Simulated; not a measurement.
## AlInSb2: generalised stacking fault

The calculation used DFT LDA, scalar-relativistic, plane waves, PAW. Cutoff 420 eV, Γ-centred 7×7×3 k-points, Gaussian smearing of 0.03 eV. Spin–orbit coupling is left out, which matters for the heavy elements here. No spin polarisation. Energies are free energies at this smearing, counted from the undisturbed cell; pressure is positive in compression.

The undisturbed cell (as given, not relaxed at this level; it stands at -2.0 GPa, and it needn't be the usual structure):

```
CELL_PARAMETERS angstrom
-4.50617 0.00000 0.00000
0.00000 -4.50617 0.00000
0.00000 0.00000 12.69765
ATOMIC_POSITIONS crystal
Al 0.00000 0.00000 0.55835
Al 0.00000 0.00000 0.05835
In 0.50000 0.50000 0.80835
In 0.50000 0.50000 0.30835
Sb 0.00000 0.50000 0.67503
Sb 0.00000 0.50000 0.17503
Sb 0.50000 0.00000 0.94167
Sb 0.50000 0.00000 0.44167
```

The cut lies on the cell's a–b face, a (0 0 1) plane (indices in the standard cell, whose axes needn't be the Cartesian ones shown) of area 20.31 Å², between layers 1.48 Å apart. Vector c is tilted by f times 0·a + 1·b (length 4.506 Å) with the atoms' Cartesian places fixed: one unrelaxed fault a cell.

```csv
f,γ (mJ/m²),"shear traction, the slope of γ along the slip (GPa)",gap on the mesh (eV)
0.0000,0,0.0,0.26
0.1000,85,3.9,0.23
0.2000,369,8.7,0.15
0.3000,854,12.3,0.00
0.4000,1349,8.3,0.00
0.5000,1549,0.0,0.00
```

By symmetry 0.6000 repeats 0.4000, 0.8000 repeats 0.2000, 0.7000 repeats 0.3000, 0.9000 repeats 0.1000 in energy, with the opposite slope along the path.

Run times: 6 of the runs behind this (LDA single point; inputs of 8 atoms) took 17 to 37 s of wall time each (median 28 s), on 2 threads of Arm Neoverse V2. Launch command: `dft run input.yaml --threads 2 --pin off --max-ram 5120MiB --backend cpu --events-out ev --progress --plain --runs-dir out`. The hosts were shared with other jobs. The program was a development build.
